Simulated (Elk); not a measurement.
The system is NiO.

```
CELL_PARAMETERS angstrom
0.00000 2.08590 2.08590
2.08590 0.00000 2.08590
2.08590 2.08590 0.00000
ATOMIC_POSITIONS crystal
Ni 0.00000 0.00000 0.00000
O 0.50000 0.50000 0.50000
```

Base run:

| Quantity | Value |
| --- | --- |
| Program | Elk 11.2.3 (patched build) |
| Functional | PBEsol |
| Potentials or basis | APW+lo |
| rgkmax | 8 |
| k mesh | 8 × 8 × 8 |
| Occupations | fermi-dirac, width 0.05 eV |
| Spin | collinear spin, ferromagnetic start |
| Seed fields in the spheres | [1.0, 0.0] a.u. |
| Hubbard terms | Ni d U = 4 eV |

Its results: band gap on the k mesh 1.24 eV, indirect (least direct gap 2.20 eV); net moment -2.00 μB per cell; site moments Ni -1.73; O -0.24 μB.

**Question.** After a change of settings the same cell gave: band gap on the k mesh 2.26 eV, indirect (least direct gap 3.23 eV); net moment -2.00 μB per cell; site moments Ni -1.78; O -0.19 μB. Which change was it?
A. hubbard terms from Ni d U = 4 eV to Ni d U = 2 eV; dft+u from [[1, 1], [1, 2, 0.146997, 0.0]] to [[1, 1], [1, 2, 0.073499, 0.0]]
B. hubbard terms from Ni d U = 4 eV to Ni d U = 6 eV; dft+u from [[1, 1], [1, 2, 0.146997, 0.0]] to [[1, 1], [1, 2, 0.220496, 0.0]]
C. hubbard terms from Ni d U = 4 eV to none

**Answer.** B.

Caveats: no other magnetic states were tried; the moments came out against the seed fields; their overall sign has no meaning; a cell with one magnetic atom can't hold antiferromagnetic order, which such compounds often take; some core charge leaks from the spheres.

Cost: 4 timed runs behind this (inputs of 2 atoms) took 89 s to 1.9 min of wall time each, on 2 threads of Arm Neoverse V1. Launch command: `OMP_NUM_THREADS=2 elk`. The hosts were shared with other jobs, which can slow a run.
